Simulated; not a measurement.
Level of theory: DFT PBE, scalar-relativistic, plane waves, PAW. All cells share a 420 eV cutoff and Γ-centred k meshes spaced at most 0.3 Å⁻¹ (0.19 for metals, 2π included).

All energies are static (0 K, no zero-point motion). The comparison covers the computed candidates alone. The k mesh leaves about 4 meV/atom of noise in metals. No dispersion correction is applied, so the spacing between layers, chains or molecules is poorly fixed, and with it the volume and density (CO P4/nmm). No run is spin-polarised.

7 distinct structures were compared, and only named types are asked about.

(1) Which is lower for CO, the litharge (C on Pb sites) or the caesium chloride structure, and by how much?

(2) Which is lower for CO, the rock salt or the tungsten carbide structure, and by how much?

(3) Which is lower for CO, the rock salt or the litharge (C on Pb sites) structure, and by how much?

Answers

(1) The litharge (C on Pb sites) structure, by 1135 meV/atom. It takes 9.2 Å³/atom against 7.8.

(2) The rock salt structure, by 216 meV/atom. It takes 7.9 Å³/atom against 8.0.

(3) The litharge (C on Pb sites) structure, by 469 meV/atom. It takes 9.2 Å³/atom against 7.9.

Wall-clock times, where recorded: PBE cell relaxation (8 runs, 2 to 8 atoms), 5.9 to 78 s each; PBE relaxation (2 atoms), 87 s. They ran on one thread of Arm Neoverse V1 (where recorded). This isn't a like-for-like benchmark. Some hosts were shared, and the program was a development build.
